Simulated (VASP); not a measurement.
Runs of VASP 6.6.1 on CsI. The cell holds a slab with vacuum, 6 atoms: a = 5.523 Å, b = 5.523 Å, c = 22.810 Å, α = 90.00°, β = 90.00°, γ = 90.00°. 

```csv
task,level,cell,smearing,atoms held fixed (from 0),gap on the mesh (eV),largest force (eV/Å)
work function,PBE,"the (1 0 0) slab of CsI, cut from the database cell, not relaxed",gaussian 0.05 eV,-,3.87,0.03
relaxation of the atoms,PBE+D3(BJ),"atoms relaxed from: the (1 0 0) slab of CsI, cut from the database cell, not relaxed",gaussian 0.05 eV,"[0, 3]",3.90,-
single point,PBE,"the (1 0 0) slab of CsI, cut from the database cell, not relaxed",fermi-dirac 0.05 eV,-,3.87,0.03
relaxation of the atoms,RPBE,"atoms relaxed from: the (1 0 0) slab of CsI, cut from the database cell, not relaxed",gaussian 0.05 eV,"[0, 3]",(a),-
```

Alike in all rows: potentials or basis VASP PAW PBE potentials, release 64 (Cs_sv, I); no spin polarisation; k mesh 5 × 5 × 1; cutoff (eV) 520.

Estimate the missing entries.

(a) 3.89.

Caveats: spin-orbit coupling is left out, which moves the levels of the heavy elements; the PAW data sets were made with another functional, which shifts forces and pressure a little (some runs).

A k mesh can miss the band edges, and the runs leave out spin-orbit coupling on Cs, I.

Run times: 4 timed runs behind this took 2.3 to 16 min of wall time each, on one MPI rank of Intel Xeon 6975P-C (Granite Rapids). For example: PBE single point, 2.7 min; PBE+D3(BJ) relaxation, 11 min; RPBE relaxation, 16 min. Launch command: `mpirun -np 1 vasp_std > vasp.out`. Each time covers all that its run computed. The hosts were shared, so the times are rough.
